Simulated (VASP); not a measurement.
## SmIn3: single point with PBE

The system is SmIn3.

```
CELL_PARAMETERS angstrom
4.62000 0.00000 0.00000
0.00000 4.62000 0.00000
0.00000 0.00000 4.62000
ATOMIC_POSITIONS crystal
Sm 0.00000 0.00000 0.00000
In 0.50000 0.50000 0.00000
In 0.50000 0.00000 0.50000
In 0.00000 0.50000 0.50000
```

* Program: VASP 6.6.1
* Task: single point
* Functional: PBE
* Potentials or basis: VASP PAW PBE potentials, release 64 (Sm_3, In_d), 4f in core
* Cutoff: 520 eV
* k mesh: 6 × 6 × 6
* Occupations: gaussian, width 0.05 eV
* Spin: collinear spin, ferromagnetic start
* Starting moments: [5.0, 0.0, 0.0, 0.0] μB
* Further INCAR settings: ALGO = Normal; EDIFF = 1e-06; NBANDS = 37

| Item | Value |
| --- | --- |
| Pressure | 2.7 GPa |
| Band gap on the k mesh | none (metal or under the smearing width) |
| Net moment | 0.00 μB per cell |
| Valence electrons inside the program's atomic spheres | Sm 9.11; In 11.44 |

Levels at points of the mesh, in eV from the Fermi level:
Spin up:
| k point | band 22 | band 23 | band 24 | band 25 | band 26 | band 27 | band 28 | band 29 |
| --- | --- | --- | --- | --- | --- | --- | --- | --- |
| (0.00, 0.00, 0.00) | -2.90 | -1.30 | -1.30 | -1.30 | 2.18 | 2.18 | 2.18 | 3.13 |
| (0.50, 0.00, 0.00) | -1.48 | -1.48 | -1.41 | -1.09 | 1.77 | 1.77 | 1.93 | 2.24 |
| (0.50, 0.50, 0.00) | -5.20 | -3.54 | -0.42 | -0.42 | 1.28 | 1.92 | 2.68 | 2.71 |
| (0.50, 0.50, 0.50) | -4.96 | -3.62 | -1.90 | -1.90 | -1.90 | 2.62 | 3.26 | 3.26 |
Spin down:
```csv
k point,band 21,band 22,band 23,band 24,band 25,band 26,band 27,band 28,band 29,band 30
"(0.00, 0.00, 0.00)",-2.90,-2.90,-1.30,-1.30,-1.30,2.18,2.18,2.18,3.13,3.81
"(0.50, 0.00, 0.00)",-6.76,-1.48,-1.48,-1.41,-1.09,1.77,1.77,1.93,2.24,2.66
"(0.50, 0.50, 0.00)",-5.20,-5.20,-3.54,-0.42,-0.42,1.28,1.92,2.68,2.71,2.92
"(0.50, 0.50, 0.50)",-4.96,-4.96,-3.62,-1.90,-1.90,-1.90,2.62,3.26,3.26,4.77
```

It took 61 s on 1 thread of Intel(R) Xeon(R) 6975P-C (Granite Rapids) (shared host), peak memory 0.3 GiB.

Caveat: the magnetic or orbital state may not be the lowest; spin-orbit coupling is left out, which moves the levels of the heavy elements; the 4f electrons are frozen in the core as for a trivalent ion, so they carry no moment and show no levels. The state reached can hang on the start; a lower one may exist.
